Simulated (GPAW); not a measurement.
Wanted: an ASE script for a GPAW 26.7.0 run.

```yaml
Task: single point
Functional: PBE
Potentials_or_basis: GPAW PAW data sets (gpaw-data 1.2.1)
Cutoff: 800 eV
Basis: pw
k_mesh: 6 × 6 × 8
Occupations: fermi-dirac, width 0.05 eV
Spin: no spin polarisation
Maxiter: 150
```

The system is NaHg2.

```xyz
3
Lattice="5.0290 0.0000 0.0000 -2.5145 4.3552 0.0000 0.0000 0.0000 3.2304" Properties=species:S:1:pos:R:3 pbc="T T T"
Hg    2.5145    1.4517    1.6152
Hg    0.0000    2.9035    1.6152
Na    0.0000    0.0000    0.0000
```

The input as run:

run.py

```python
from ase import Atoms
from ase.dft.bandgap import bandgap
from ase.io import write
from ase.units import GPa
from gpaw import GPAW, PW

atoms = Atoms(['Hg', 'Hg', 'Na'],
              cell=[[5.029, 0.0, 0.0],
                    [-2.5145, 4.3552417556, 0.0],
                    [0.0, 0.0, 3.2304]],
              scaled_positions=[[0.6666666667, 0.3333333333, 0.5],
                                [0.3333333333, 0.6666666667, 0.5],
                                [0.0, 0.0, 0.0]],
              pbc=True)

calc = GPAW(mode=PW(800),
            xc='PBE',
            kpts={'size': (6, 6, 8), 'gamma': True},
            occupations={'name': 'fermi-dirac', 'width': 0.05},
            nbands=27,
            convergence={'density': 1e-05, 'energy': 1e-05},
            maxiter=150,
            txt='gpaw.txt')
atoms.calc = calc
energy = atoms.get_potential_energy()
forces = atoms.get_forces()
stress = atoms.get_stress()
calc.write('gs.gpw')
write('result.traj', atoms)
print(f'Energy: {energy:.6f} eV')
print('Forces (eV/A):')
print(forces.round(4))
print('Stress (GPa):', (stress / GPa).round(3))
print('Fermi level:', round(calc.get_fermi_level(), 4), 'eV')
print(f'Gap: {bandgap(calc)[0]:.4f} eV, direct: {bandgap(calc, direct=True)[0]:.4f} eV')
```

Potentials or basis: GPAW PAW data sets (gpaw-data 1.2.1), pw.

Launch:

```sh
$ OMP_NUM_THREADS=1 python run.py
```

Results of the run:

- Pressure: 2.7 GPa
- Band gap on the k mesh: none (metal or under the smearing width)

Wall time 78 s on 1 thread of Intel(R) Xeon(R) Platinum 8259CL CPU @ 2.50GHz (Skylake/Cascade Lake) (shared host), peak memory 0.26 GiB.
